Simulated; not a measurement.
Two states of YbFe2

```xyz
6
Lattice="0.0000 3.6761 3.6761 3.6761 0.0000 3.6761 3.6761 3.6761 0.0000" Properties=species:S:1:pos:R:3 pbc="T T T"
Fe    4.5951    4.5951    4.5951
Fe    4.5951    2.7571    2.7571
Fe    2.7571    2.7571    4.5951
Fe    2.7571    4.5951    2.7571
Yb    0.0000    0.0000    0.0000
Yb    1.8380    1.8380    1.8380
```

Single point with PBE. Cutoff 420 eV, PAW datasets, 6×6×6 Γ-centred k mesh, gaussian filling (width 0.0786 eV).

State A: Fe1 up, Fe2 up, Fe3 up, Fe4 up (collinear spin). State B: Fe1 up, Fe2 down, Fe3 up, Fe4 down (collinear spin).

Which state is lower, and how do they differ?

State A is lower by 65.4 meV an atom at zero smearing; in free energy at this smearing B lies +67.2 meV an atom from A.

| state | free energy (meV/atom) | largest moment in a small sphere (μB) | net moment (μB/cell) | gap on mesh (eV) | pressure (GPa) | largest force (eV/Å) |
| --- | --- | --- | --- | --- | --- | --- |
| A | 0.0 | 2.21 | 8.65 | metal | -4.0 | 0.00 |
| B | 67.2 | 1.92 | 0.00 | metal | -5.8 | 0.00 |

Origin: a database entry at a rescaled volume. Caveats: f shells without a U or exact exchange are poorly placed.

Of two timed runs behind this (inputs of 6 atoms), the shorter took 88 s of wall time and the longer 9.8 min, on one thread (processor not recorded). The program was a development build.
